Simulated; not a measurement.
Runs of the program on Ru. It takes space group P6_3/mmc (No. 194, hexagonal). Conventional cell: a = 2.706 Å, b = 2.706 Å, c = 4.282 Å, α = 90.00°, β = 90.00°, γ = 120.00°. Around Ru (site symmetry -6m2) lie 12 Ru at 2.65 to 2.71 Å.

```csv
task,level,potentials or basis,spin,U,cell,k mesh,cutoff (eV),smearing,optics k mesh,broadening,start of the occupations,double counting,hubbard projectors,basis error allowed,other keys,mesh quality,gap on the mesh (eV),pressure (GPa),moment (μB)
single point,PBE,"all-electron LAPW, scalar-relativistic",off,-,as given,4 × 4 × 2,261,fermi-dirac 0.04 eV,-,-,-,-,-,0.002 eV/atom,-,coarse,none,0.8,-
projected density of states,RPBE,all-electron PAW datasets made for the crystal,"collinear, ferrimagnetic start",-,volume scaled by 0.92,11 × 11 × 6,320,fermi-dirac 0.05 eV,-,-,-,-,-,-,-,not flagged,-,43.1,0.00
optical spectrum,r2SCAN+D3(BJ),"all-electron LAPW, point nuclei",off,-,volume scaled by 0.88,-,308,fermi-dirac 0.1 eV,11 × 11 × 6,0.1 eV,-,-,-,0.001 eV/atom,-,not flagged,none,-,-
phonons,BLYP,"all-electron LAPW, scalar-relativistic",off,-,as given,11 × 11 × 6,278,fermi-dirac 0.15 eV,-,-,-,-,-,0.002 eV/atom,-,not flagged,none,-,-
single point,PBEsol-PBE,"all-electron LAPW, point nuclei","non-collinear, antiferromagnetic start",-,volume scaled by 0.8,8 × 8 × 4,306,gaussian 0.1 eV,-,-,-,-,-,0.002 eV/atom,-,coarse,none,(a),0.00
single point,PBE,"all-electron LAPW, scalar-relativistic",off,-,as given,8 × 8 × 4,261,fermi-dirac 0.04 eV,-,-,-,-,-,0.002 eV/atom,-,coarse,none,4.3,-
optical spectrum,PBE-PBEsol,"all-electron LAPW, non-relativistic",off,-,cell squeezed,-,377,fermi-dirac 0.025 eV,11 × 11 × 6,0.15 eV,-,-,-,0.00025 eV/atom,hamiltonian.pseudopotentials.lapw.basis_error = 0.00025,not flagged,none,-,-
relaxation of the atoms,revPBE+D4+U,"all-electron LAPW, relativistic spinors","SOC, no magnetisation",Ru d U = 1 eV,atoms relaxed from: cell strained at random,8 × 8 × 4,-,fermi-dirac 0.1 eV,-,-,auto,fll,ortho-atomic,0.0005 eV/atom,hamiltonian.pseudopotentials.lapw.basis_error = 0.0005,coarse,none,-2.7,-
```

**Question.** Estimate the missing entries.

**Answer.** (a) 110.8.

Caveats: some runs use coarse meshes; the starting moments weren't kept (some runs); local fields are left out (some runs); independent-particle spectra lack excitons (some runs); the intraband (Drude) part of a metal's response may be missing (some runs); pairwise dispersion overbinds metals, which lowers pressure and volume (some runs); the program warned that the printed levels may be off, so bands, gaps and densities of states are rough (some runs); the dispersion damping was fitted for another functional or another form of the correction (some runs).

A k mesh can miss the band edges, and rows without SOC leave out spin-orbit coupling on Ru.

A gap of «none» marks a metal or a gap under the smearing width.

The runs don't all hold the same shells in valence.

Time and hardware: 8 timed runs behind this took 1.8 s to 15 min of wall time each (median 1.9 min), on one thread of Intel Xeon Platinum 8259CL (Skylake/Cascade Lake) or Intel Xeon Platinum 8488C (Sapphire Rapids). Of these: PBE single point (2 runs, 2 atoms), 1.8 to 8.9 s each; BLYP phonon run, 86 s; PBEsol-PBE single point (2 atoms), 2.5 min; revPBE+D4+U relaxation with spin-orbit coupling (2 atoms), 15 min. Launch command of the longest: `dft run input.yaml --threads 1 --pin off --max-ram 3072MiB --backend cpu --events-out ev --progress --plain --runs-dir out`. The times give a sense of scale, and aren't a controlled comparison. The hosts were shared, so the times are rough. The program was a development build.
